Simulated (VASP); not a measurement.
WCl6:

```
CELL_PARAMETERS angstrom
3.04400 1.75745 5.56000
-3.04400 1.75745 5.56000
0.00000 -3.51491 5.56000
ATOMIC_POSITIONS crystal
W 0.00000 0.00000 0.00000
Cl 0.37500 0.08000 0.78500
Cl 0.78500 0.37500 0.08000
Cl 0.08000 0.78500 0.37500
Cl 0.62500 0.92000 0.21500
Cl 0.21500 0.62500 0.92000
Cl 0.92000 0.21500 0.62500
```

| Item | Value |
| --- | --- |
| Program | VASP 6.6.1 |
| Task | relaxation of cell and atoms |
| Functional | PBE |
| Dispersion | D4 |
| Potentials or basis | VASP PAW PBE potentials, release 64 (W_sv, Cl) |
| Cutoff | 600 eV |
| k mesh | 5 × 5 × 5 |
| Occupations | fermi-dirac, width 0.05 eV |
| Spin | no spin polarisation |

At the start: pressure 5.9 GPa; volume 25.50 Å³/atom.

Task: Where does the relaxation end?

Result: Over 16 steps the energy falls by 46.2 meV/atom and the volume is 25.97 Å³/atom (+1.9 %); space group R-3 (No. 148, to 0.05 Å).

The path:
```tsv
step	energy change (eV)	largest force (eV/Å)	pressure (GPa)	volume (Å³)
1	0.0000	1.5345	5.92	178.47
2	0.3569	1.7162	-6.96	203.90
3	-0.2876	0.2375	-0.48	187.79
4	-0.2880	0.2349	-0.27	187.45
5	-0.3085	0.1234	-0.17	186.91
6	-0.3138	0.0422	-0.10	186.47
7	-0.3138	0.0396	-0.09	186.45
8	-0.3150	0.0489	-0.04	186.00
9	-0.3178	0.0779	0.16	184.65
10	-0.3193	0.1467	0.61	181.95
11	-0.3194	0.1231	0.42	182.90
12	-0.3197	0.1171	0.39	182.84
13	-0.3207	0.0948	0.33	182.68
14	-0.3222	0.0571	0.20	182.36
15	-0.3231	0.0275	-0.07	181.72
16	-0.3231	0.0174	-0.03	181.82
```

Final structure:
```
W Cl
1.0
     3.06400    1.76900    5.59066
    -3.06400    1.76900    5.59066
     0.00000   -3.53801    5.59066
W Cl
1 6
Direct
  0.00000 0.00000 0.00000
  0.38440 0.08202 0.77155
  0.77155 0.38440 0.08202
  0.08202 0.77155 0.38440
  0.61560 0.91798 0.22845
  0.22845 0.61560 0.91798
  0.91798 0.22845 0.61560
```

The PBE+D4 cell relaxation behind this (7 atoms in its input) needed 31 min on one MPI rank of AMD EPYC 9R45 (Zen 5). Launch command: `mpirun -np 1 vasp_std > vasp.out`. The host was shared, so the time is rough.
